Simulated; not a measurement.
**A run on AlNi2 that went wrong**

Someone meant to compute AlNi2 with PBE, plane waves and PAW and wrote this input.

```yaml
crystal:
  lattice:
    - [3.9740030242, 0.0, 0.0]
    - [-1.9870015121, 3.4415875737, 0.0]
    - [0.0, 0.0, 4.90425882]
  atoms:
    - { symbol: Al, position: [0.3333333333, 0.6666666667, 0.18987406] }
    - { symbol: Al, position: [0.6666666667, 0.3333333333, 0.81012594] }
    - { symbol: Ni, position: [0.3333333333, 0.6666666667, 0.68511004] }
    - { symbol: Ni, position: [0.6666666667, 0.3333333333, 0.31488996] }
    - { symbol: Ni, position: [0.0, 0.0, 0.5] }
    - { symbol: Ni, position: [0.0, 0.0, 0.0] }
basis:
  ecutwfc: 420
kpoints:
  mp_grid: { grid: [12, 12, 8] }
hamiltonian:
  xc: pbe
scf:
  occupations: { method: fixed }
output:
  forces: true
  stress: true
  eigenvalues: true
```

Command:

```bash
dft run input.yaml --threads 1 --pin off --max-ram 2560MiB --backend cpu --events-out ev --progress --plain --runs-dir out
```

From the log (HF is the Harris–Foulkes energy, dr2 the density residual in eV):

```text
Pseudopotential: Al, paw, valence charge 3, recommended cutoff 420 eV (normal)
Pseudopotential: Ni, paw, valence charge 18, recommended cutoff 420 eV (normal)
Crystal: 6 atoms, lattice volume = 67.075 Å³
Basis set: ecut = 420 eV, 1337 PW (Γ), exchange–correlation on 54×54×72 points (8 copies of the dense FFT grid, shifted against one another)
Bands: 47, of which v1, the nominal top of the filled ones, is band 39 counted from 1 (38 counted from 0)
Symmetry: 12 space group operations
Space group: P-3m1 (ITA 164), of the structure as read, at distance tolerance 4.1e-5 Å
k-points: 131 of 1152
Initial density: superposition of atomic densities, corrected by the library's trained network
SCF iter   1: HF=-24436.087706 eV  Δρ=2.44e-2  dr2=3.05e-1
SCF iter   2: HF=-24436.276952 eV  Δρ=9.54e-2  dr2=5.00e0  recentre
SCF iter   3: HF=-24436.071999 eV  Δρ=1.58e-2  dr2=1.24e-1
SCF iter   4: HF=-24436.064702 eV  Δρ=5.53e-3  dr2=2.21e-2
   ...
SCF iter   9: HF=-24436.061735 eV  Δρ=1.92e-4  dr2=2.18e-5
SCF iter  10: HF=-24436.061626 eV  Δρ=3.86e-5  dr2=6.51e-7
SCF iter  11: F=-24436.061625 eV  HF=-24436.061625 eV  Δρ=8.64e-6  dr2=4.31e-8
SCF 1 converged in 11 iterations: F = -24436.061625 eV  dr2 = 4.31e-8
SCF converged after 11 iterations
Free energy (F): -24436.061625 eV
E sigma→0 (E₀):  -24436.061625 eV
Fermi energy:    19.642620 eV
--- Forces (eV/Å), atoms counted from 1 ---
  atom   1  Al    -0.00000000    -0.00000000    -0.19526914
  atom   2  Al     0.00000000     0.00000000     0.19526914
  atom   3  Ni     0.00000000     0.00000000    -0.04042511
  atom   4  Ni    -0.00000000    -0.00000000     0.04042511
  atom   5  Ni    -0.00000000    -0.00000000     0.00000000
  atom   6  Ni    -0.00000000    -0.00000000     0.00000000
--- Stress (GPa, compression-positive) ---
        9.290389       0.000000      -0.000000
        0.000000       9.290389       0.000000
       -0.000000       0.000000       7.996116
  P = ⅓ Tr σ = 8.8590 GPa (88.590 kbar)
```

Question: Which fault does the input hold?
A. Fixed occupations on a metal
B. Lattice vectors converted from bohr twice
C. An SCF threshold too tight for the iterations allowed
D. A smearing that washes the moments out
E. Lattice vectors in bohr read as angstrom

Answer: A. Bands cross the Fermi level, so no fixed count of filled bands holds at every k-point. The cure is a smearing.

Fix:

```diff
 scf:
-  occupations: { method: fixed }
+  occupations: { method: gaussian, width: 0.1 }
```

With the mended input the run converges and gives a pressure of 7.18 GPa, a largest force of 0.059 eV/Å, no gap. The faulty run's energy lay 123 meV per atom higher. The faulty run also carried warnings: band overlap at count; metallic iterate.

The mended run took 31 s on 1 thread of Intel(R) Xeon(R) Processor @ 2.70GHz, on a shared host, peak memory 0.56 GiB.